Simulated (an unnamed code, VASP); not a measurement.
## One calculation of MgTe, two programs

```
Te Mg
1.0
     4.21429    0.00000    0.00000
    -2.10715    3.64969    0.00000
     0.00000    0.00000    6.86211
Te Mg
2 2
Direct
  0.66667 0.33333 0.75000
  0.33333 0.66667 0.25000
  0.00000 0.00000 0.00000
  0.00000 0.00000 0.50000
```

Alike in both runs: task single point; functional PBEsol; k mesh 7 × 7 × 4; occupations fermi-dirac, width 0.05 eV; no spin polarisation.

```csv
,VASP,unnamed code
version,VASP 6.6.1,unnamed code
potentials or method,"VASP PAW PBE potentials, release 64 (Te, Mg), cutoff 520 eV","all-electron LAPW, scalar-relativistic"
```

The unnamed code gave:

| Item | Value |
| --- | --- |
| gap on the k mesh at the Fermi level (eV) | 1.05 |
| least direct gap on the mesh (eV) | 1.80 |
| pressure (GPa) | -1.1 |

Question: Which values does VASP return?

Answer: gap on the k mesh at the Fermi level (eV): 1.04; least direct gap on the mesh (eV): 1.80; pressure (GPa): -1.1.

The unnamed code ran all-electron here, so the differences hold the error of VASP's frozen core and of both bases.

Caveats: spin-orbit coupling is left out, which moves the levels of the heavy elements; an odd mesh through Γ misses points on the zone boundary, where band edges often lie; the PAW data sets were made with another functional, which shifts forces and pressure a little (VASP). PBEsol gaps usually lie below the measured ones, often by a third to a half.

Run times:

- unnamed code: 5.6 s of wall time on 2 threads of an AMD EPYC 7R43 (Zen 3), started by `dft run input.yaml --threads 2 --pin off --max-ram 6144MiB --backend cpu --events-out ev --progress --plain --runs-dir out`.

Each run was timed once on a shared host, so it is rough. A run may also have computed things that aren't shown. The unnamed code was a development build. These times show the scale of the cost.
